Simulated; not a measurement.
# EuN in the rocksalt structure

**What was measured.** A cell as deposited of cubic EuN (space group Fm-3m), temperature not stated, from the Crystallography Open Database (1963), has a = 5.014 Å and 15.76 Å³/atom.

Level of theory: DFT, r²SCAN, scalar-relativistic, collinear spin; plane waves to 500 eV with PAW datasets, 12×12×12 k-mesh, Gaussian smearing of 0.05 eV. The datasets are the program's generated set soft_2.

```
CELL_PARAMETERS angstrom
0.00000 2.52027 2.52027
2.52027 0.00000 2.52027
2.52027 2.52027 0.00000
ATOMIC_POSITIONS crystal
Eu 0.50000 0.50000 0.50000
N 0.00000 0.00000 0.00000
```

The start was a prototype's sites filled with these elements; the Crystallography Open Database holds the compound in this structure.

Magnetic state: ferromagnetic, site spin moments Eu 6.24; N -0.46 μB.

The cell above was scaled in volume, its shape and atoms being fixed by the lattice's symmetry. Energies are counted from the cell above.

| V (Å³/atom) | ΔE (meV/atom) | P (GPa) | largest moment (μB) |
| --- | --- | --- | --- |
| 15.37 | 10.7 | 5.6 | 6.21 |
| 15.69 | 2.6 | 2.6 | 6.22 |
| 16.01 | 0.0 | 0.0 | 6.24 |
| 16.33 | 2.4 | -2.4 | 6.26 |
| 16.65 | 9.2 | -4.5 | 6.27 |
| 17.13 | 26.8 | -7.2 | 6.30 |

(1) What do the points give for the equilibrium volume, the bulk modulus and its pressure derivative (third-order Birch–Murnaghan)?

Answer:

(1) V0 = 16.01 Å³/atom, B0 = 124 GPa, B0′ = 4.6.

B0·V0 = 124.2 GPa × 16.01 Å³ = 12.41 eV/atom sets the scale: near the minimum ΔE ≈ ½ B0 V0 x², with x = V/V0 − 1, and a pressure of 1.2 GPa squeezes the volume by about 1 %. At the ends of the curve: x = −4.0 % predicts 9.9 meV/atom and the run gives 10.7; x = +7.0 % predicts 30.4 meV/atom and the run gives 26.8. The curve is steeper than the parabola on the compressed side and flatter on the expanded side: the bulk modulus rises with pressure.

**Against experiment.** r²SCAN gives 5.041 Å and 16.01 Å³/atom, +1.6 % in volume (+0.5 % in length) from the database's cell. The static lattice lacks zero-point motion and thermal expansion, roughly 0.6 to 1.6 % in volume at 300 K (room temperature assumed) by Grüneisen's rule, γ·3k_BT/(B0·V0) with γ of 1 to 2.5, so this level's own overestimate is larger than the figure, nearer 2.2 to 3.2 %.

Without a U the 4f levels of Eu lie too near the Fermi level, so their share of the states there, and what hangs on it, is overstated. These numbers lack spin–orbit coupling. The run wasn't fully tested for a lower electronic state. Site moments are of spin, integrated over atomic spheres. For an f⁶ shell, the formal count of Eu here, Hund's rules give L = S = 3 and J = 0, a non-magnetic ion. Spin-polarised DFT, with or without U, favours a large spin moment instead, a known failure, so moments and magnetic energies here aren't predictions. The run is a metal.

Run times: 6 of the runs behind this (r2SCAN single point; inputs of 2 atoms) needed 60 to 82 s of wall time each (median 72 s), on 2 threads of Arm Neoverse V1. Launch command: `dft run input.yaml --threads 2 --pin off --max-ram 2662MiB --backend cpu --events-out ev --progress --plain --runs-dir out`. The hosts were shared, and the program was a development build.
